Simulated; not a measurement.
Space group Pm-3m (No. 221). a = 4.040 Å, b = 4.040 Å, c = 4.040 Å, α = 90.00°, β = 90.00°, γ = 90.00°
| atom | site | symmetry | x | y | z |
| --- | --- | --- | --- | --- | --- |
| Rb | 1b | m-3m | 0.5000 | 0.5000 | 0.5000 |
| Nb | 1a | m-3m | 0.0000 | 0.0000 | 0.0000 |
| O | 3d | 4/mm.m | 0.5000 | 0.0000 | 0.0000 |

Equation of state of this RbNbO₃ structure (not necessarily the ground state), with shape and atoms relaxed at each volume where symmetry leaves them free. Theory: DFT r2SCAN, scalar-relativistic, plane waves, PAW.

Settings: cutoff 500 eV, Γ-centred mesh 8×8×8 on the computed 5-atom cell, Gaussian smearing of 0.02 eV; no spin polarisation.

```tsv
V (Å³/atom)	E − E(largest V) (meV/atom)	P (GPa)	gap on mesh (eV)
12.400	6.35	13.59	2.01
12.795	-17.90	6.24	1.93
13.191	-25.39	0.01	1.86
13.587	-18.71	-5.28	1.79
13.983	0.00	-9.75	1.72
```

Fit a third-order Birch–Murnaghan equation to E(V).

V0 = 13.19 Å³/atom, B0 = 191 GPa, B0' = 4.5.

Symmetry holds off the tilts and polar distortions that many cubic perovskites undergo.

Wall-clock times with 5 atoms in the input, where recorded: r2SCAN single point (4 runs), 7.7 to 8.7 s each; r2SCAN cell relaxation, 39 s. They ran on one thread (processor not recorded). The times give a sense of scale, and aren't a controlled comparison. The program was a development build.
